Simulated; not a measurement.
# Step by step: NiI2, relaxation of cell and atoms

Computed with DFT, PBE, PAW with the program's default frozen-core files, scalar-relativistic.

Command: `dft run input.yaml --threads 1 --pin off --max-ram 6144MiB --backend cpu --events-out ev --progress --plain --runs-dir out` The run took about 450 s on 1 thread of a shared machine.

```yaml
crystal:
  lattice:
    - [1.946, 1.1235236238, 6.5446666667]
    - [-1.946, 1.1235236238, 6.5446666667]
    - [0.0, -2.2470472477, 6.5446666667]
  atoms:
    - { symbol: Ni, position: [0.0, 0.0, 0.0], spin: 1.5 }
    - { symbol: I, position: [0.25, 0.25, 0.25] }
    - { symbol: I, position: [0.75, 0.75, 0.75] }
magnetization:
  spin_polarized: true
kpoints:
  mp_grid: { grid: [10, 10, 10] }
scf:
  occupations: { method: fermi_dirac, width: 0.05 }
hamiltonian:
  xc: pbe
  pseudopotentials: { kind: paw }
output:
  forces: true
  stress: true
  efg: { contact_densities: true }
relax:
  f_tol: 0.005
  max_steps: 80
  cell: {}
```

No spin–orbit coupling, which matters for the heavy atoms here.

The run is spin-polarised from parallel moments and ends with 2.00 μB in the cell; other orders may lie lower.

The cell comes from COD entry 9009133, which wasn't checked; take it as a given geometry. It differs from other determinations.

The cutoff is 420 eV; energies and pressures of the walk include the program's estimate of the Pulay term.

Each frame lists the cell vectors (Å), then Cartesian positions (Å) and forces (eV/Å). Free energies count from the first step, -20865.7624 eV.

The walk took 13 evaluations in all; steps that aren't listed are left out.

Step 1: E = 0.0 meV, P = -0.21 GPa

```
cell 1.9460 1.1235 6.5447 -1.9460 1.1235 6.5447 0.0000 -2.2470 6.5447
Ni    0.0000    0.0000    0.0000     0.000   0.000   0.000
I     0.0000    0.0000    4.9085     0.000   0.000   0.803
I     0.0000    0.0000   14.7255     0.000   0.000  -0.803
```

Step 2: E = -116.6 meV, P = 1.48 GPa

```
cell 1.9847 1.1459 6.5841 -1.9847 1.1459 6.5841 0.0000 -2.2918 6.5841
Ni    0.0000    0.0000    0.0000     0.000   0.000   0.000
I     0.0000    0.0000    5.1339     0.000   0.000  -0.322
I     0.0000    0.0000   14.6183     0.000   0.000   0.322
```

Step 3: E = -143.8 meV, P = 0.28 GPa

```
cell 1.9839 1.1454 6.7616 -1.9839 1.1454 6.7616 0.0000 -2.2908 6.7616
Ni    0.0000    0.0000    0.0000     0.000   0.000   0.000
I     0.0000    0.0000    5.2582     0.000   0.000   0.022
I     0.0000    0.0000   15.0266     0.000   0.000  -0.022
```

Step 4: E = -150.8 meV, P = 0.00 GPa

```
cell 1.9854 1.1463 6.9242 -1.9854 1.1463 6.9242 0.0000 -2.2926 6.9242
Ni    0.0000    0.0000    0.0000     0.000   0.000   0.000
I     0.0000    0.0000    5.4144     0.000   0.000   0.046
I     0.0000    0.0000   15.3582     0.000   0.000  -0.046
```

Step 5: E = -155.0 meV, P = -0.02 GPa

```
cell 1.9834 1.1451 7.1991 -1.9834 1.1451 7.1991 0.0000 -2.2902 7.1991
Ni    0.0000    0.0000    0.0000     0.000   0.000   0.000
I     0.0000    0.0000    5.6918     0.000   0.000  -0.001
I     0.0000    0.0000   15.9054     0.000   0.000   0.001
```

Step 6: E = -155.0 meV, P = -0.01 GPa

```
cell 1.9832 1.1450 7.1811 -1.9832 1.1450 7.1811 0.0000 -2.2900 7.1811
Ni    0.0000    0.0000    0.0000     0.000   0.000   0.000
I     0.0000    0.0000    5.6735     0.000   0.000   0.001
I     0.0000    0.0000   15.8696     0.000   0.000  -0.001
```

Step 7: E = -158.4 meV, P = 0.05 GPa (the cell of the step before, solved again on a basis chosen afresh, hence the jump)

```
cell 1.9832 1.1450 7.1811 -1.9832 1.1450 7.1811 0.0000 -2.2900 7.1811
Ni    0.0000    0.0000    0.0000     0.000   0.000   0.000
I     0.0000    0.0000    5.6735     0.000   0.000   0.002
I     0.0000    0.0000   15.8696     0.000   0.000  -0.002
```

Step 8: E = -159.3 meV, P = 0.04 GPa

```
cell 1.9828 1.1448 7.2786 -1.9828 1.1448 7.2786 0.0000 -2.2896 7.2786
Ni    0.0000    0.0000    0.0000     0.000   0.000   0.000
I     0.0000    0.0000    5.7701     0.000   0.000   0.002
I     0.0000    0.0000   16.0658     0.000   0.000  -0.002
```

Step 9: E = -160.0 meV, P = 0.04 GPa

```
cell 1.9823 1.1445 7.4837 -1.9823 1.1445 7.4837 0.0000 -2.2889 7.4837
Ni    0.0000    0.0000    0.0000     0.000   0.000   0.000
I     0.0000    0.0000    5.9753     0.000   0.000  -0.008
I     0.0000    0.0000   16.4758     0.000   0.000   0.008
```

Step 10: E = -160.0 meV, P = 0.00 GPa

```
cell 1.9823 1.1445 7.5226 -1.9823 1.1445 7.5226 0.0000 -2.2890 7.5226
Ni    0.0000    0.0000    0.0000     0.000   0.000   0.000
I     0.0000    0.0000    6.0124     0.000   0.000   0.003
I     0.0000    0.0000   16.5554     0.000   0.000  -0.003
```

Step 11: E = -159.8 meV, P = 0.00 GPa

```
cell 1.9832 1.1450 7.6190 -1.9832 1.1450 7.6190 0.0000 -2.2900 7.6190
Ni    0.0000    0.0000    0.0000     0.000   0.000   0.000
I     0.0000    0.0000    6.1107     0.000   0.000  -0.007
I     0.0000    0.0000   16.7463     0.000   0.000   0.007
```

How does the relaxation end?

It converges, with a = 3.965 Å, b = 3.965 Å, c = 22.803 Å, α = 90.00°, β = 90.00°, γ = 120.00° (conventional cell, space group R-3m). The last solve (on a basis chosen afresh for the final cell, so its energy is not quite comparable) gives E = -160.7 meV, P = -0.01 GPa:
```
cell 1.9823 1.1445 7.6008 -1.9823 1.1445 7.6008 0.0000 -2.2889 7.6008
Ni    0.0000    0.0000    0.0000     0.000   0.000   0.000
I     0.0000    0.0000    6.0907     0.000   0.000   0.001
I     0.0000    0.0000   16.7118     0.000   0.000  -0.001
```
